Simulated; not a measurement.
# Ni: checking an input

System: Ni, an experimental structure (space group Fm-3m); the cell holds 1 atom. Source: COD entry 2102275; the sample's temperature and pressure aren't taken into account, and it need not be the stable phase.

Computed with a development build ahead of 0.2.0, DFT, r2SCAN, PAW, plane waves, scalar-relativistic.

```yaml
crystal:
  lattice:
    - [0.0, 1.76615, 1.76615]
    - [1.76615, 0.0, 1.76615]
    - [1.76615, 1.76615, 0.0]
  atoms:
    - { symbol: Ni, position: [0.0, 0.0, 0.0], spin: 2.0 }
magnetization:
  spin_polarized: true
hamiltonian:
  xc: r2scan
  pseudopotentials: { kind: paw }
basis:
  ecutwfc: 500
kpoints:
  mp_grid: { grid: [13, 13, 13] }
scf:
  occupations: { method: fermi_dirac, width: 0.1 }
  lower_state_search: "off"
  algorithm: density_mixing
  max_iter: 60
  mixing: { algorithm: broyden, ndim: 8, beta: 1.2 }
output:
  forces: true
  stress: true
```

r2SCAN tends to overstate moments and magnetic energies in itinerant metals. With one magnetic atom in the cell its copies can only be parallel; orders in a larger cell may lie lower. Only one magnetic start was run, with no search, so the state need not be the lowest.

Launched as:
```sh
dft run input.yaml --threads 2 --pin off --max-ram 5120MiB --backend cpu --events-out ev --progress --plain --runs-dir out
```

Machine: 2 threads of Arm Neoverse V1 (shared host).

Q: Does the program run this input?

A: No, it refuses it: invalid value for `scf.mixing.beta`: must be finite and in (0, 1]; got 1.2

Q: What has to change?

A: The setting at fault is “Broyden, β 1.2, history 8”: with the default settings (Broyden mixing, preconditioner none) the same cell converges in 15 iterations, spin-polarised, site moments Ni1 0.81 μB, total 0.74 μB per cell, no gap on the k-mesh. Changes that cure it: β lowered to 0.3 (15 iterations).
